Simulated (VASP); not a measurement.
Crystal: Cu3Pt.

```xyz
4
Lattice="3.7100 0.0000 0.0000 0.0000 3.7100 0.0000 0.0000 0.0000 3.7100" Properties=species:S:1:pos:R:3 pbc="T T T"
Pt    0.0000    0.0000    0.0000
Cu    1.8550    1.8550    0.0000
Cu    1.8550    0.0000    1.8550
Cu    0.0000    1.8550    1.8550
```

| Quantity | Value |
| --- | --- |
| Program | VASP 6.6.1 |
| Task | relaxation of cell and atoms |
| Functional | PBEsol |
| Potentials or basis | VASP PAW PBE potentials, release 64 (Pt, Cu) |
| Cutoff | 600 eV |
| k mesh | 6 × 6 × 6 |
| Occupations | fermi-dirac, width 0.05 eV |
| Spin | no spin polarisation |

At the start: pressure -6.1 GPa; volume 12.77 Å³/atom.

Task: How do energy, volume and symmetry change on relaxing?

Result: Over 3 steps the energy falls by 8.5 meV/atom and the volume is 12.34 Å³/atom (-3.3 %); space group Pm-3m (No. 221, to 0.05 Å).

The path:
| step | energy change (eV) | largest force (eV/Å) | pressure (GPa) | volume (Å³) |
| --- | --- | --- | --- | --- |
| 1 | 0.0000 | 0.0000 | -6.12 | 51.06 |
| 2 | 0.0102 | 0.0000 | 8.12 | 47.54 |
| 3 | -0.0340 | 0.0000 | -0.04 | 49.37 |

Final structure:
```
CELL_PARAMETERS angstrom
3.66838 0.00000 0.00000
0.00000 3.66838 0.00000
0.00000 0.00000 3.66838
ATOMIC_POSITIONS crystal
Pt 0.00000 0.00000 0.00000
Cu 0.50000 0.50000 0.00000
Cu 0.50000 0.00000 0.50000
Cu 0.00000 0.50000 0.50000
```

Caveat: the PAW data sets were made with another functional, which shifts forces and pressure a little.

The PBEsol cell relaxation behind this (4 atoms in its input) needed 66 s on 2 MPI ranks of AMD EPYC 7R43 (Zen 3). Launch command: `mpirun -np 2 vasp_std > vasp.out`. The host was shared with other jobs, which can slow a run.
